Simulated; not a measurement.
LaTe2:

```
La Te
1.0
     4.55600    0.00000    0.00000
     0.00000    4.55600    0.00000
     0.00000    0.00000    9.17600
La Te
2 4
Direct
  0.00000 0.50000 0.72500
  0.50000 0.00000 0.27500
  0.00000 0.50000 0.36200
  0.50000 0.00000 0.63800
  0.50000 0.50000 0.00000
  0.00000 0.00000 0.00000
```

```yaml
Program: an electronic-structure code
Task: relaxation of cell and atoms
Functional: BLYP
Potentials_or_basis: built-in PAW
Cutoff: "420 eV (not typed: the program's choice for these potentials)"
k_mesh: 6 × 6 × 3
Occupations: fermi-dirac, width 0.05 eV
Spin: no spin polarisation
```

At the start: volume 31.74 Å³/atom.

**Question.** How do energy, volume and symmetry change on relaxing?

**Answer.** It ends after 5 steps and the volume is 34.73 Å³/atom (+9.4 %); space group P4/nmm (No. 129, to 0.05 Å).

Step by step:
| step | energy change (eV) | largest force (eV/Å) | volume (Å³) |
| --- | --- | --- | --- |
| 1 | 0.0000 | 0.2212 | 190.47 |
| 2 | -0.2019 | 0.0893 | 217.67 |
| 3 | -0.2618 | 0.0059 | 209.68 |
| 4 | -0.2631 | 0.0030 | 208.35 |
| 5 | -0.2656 | 0.0030 | 208.35 |

Final structure:
```cif
data_structure
_symmetry_space_group_name_H-M 'P 1'
_symmetry_Int_Tables_number 1
_cell_length_a 4.6854
_cell_length_b 4.6854
_cell_length_c 9.4912
_cell_angle_alpha 90.000
_cell_angle_beta 90.000
_cell_angle_gamma 90.000
_cell_volume 208.36
loop_
_atom_site_label
_atom_site_type_symbol
_atom_site_fract_x
_atom_site_fract_y
_atom_site_fract_z
_atom_site_occupancy
La1 La 0.00000 0.50000 0.72549 1
La2 La 0.50000 0.00000 0.27451 1
Te1 Te 0.00000 0.50000 0.36809 1
Te2 Te 0.50000 0.00000 0.63191 1
Te3 Te 0.50000 0.50000 0.00000 1
Te4 Te 0.00000 0.00000 0.00000 1
```

Caveat: the plane-wave basis is chosen anew once the cell has moved, so the energies of steps on either side of that aren't comparable; the PAW data sets come from PBE, with cores solved anew for the run's functional, which leaves a small shift of forces and pressure.

The BLYP cell relaxation behind this (6 atoms in its input) needed 34 s on 2 threads of Intel Xeon Platinum 8259CL (Skylake/Cascade Lake), with a peak memory of 0.64 GiB. The command was `dft run input.yaml --threads 2 --pin off --max-ram 5632MiB --backend cpu --events-out ev --progress --plain --runs-dir out`. The host was shared, and the program was a development build.
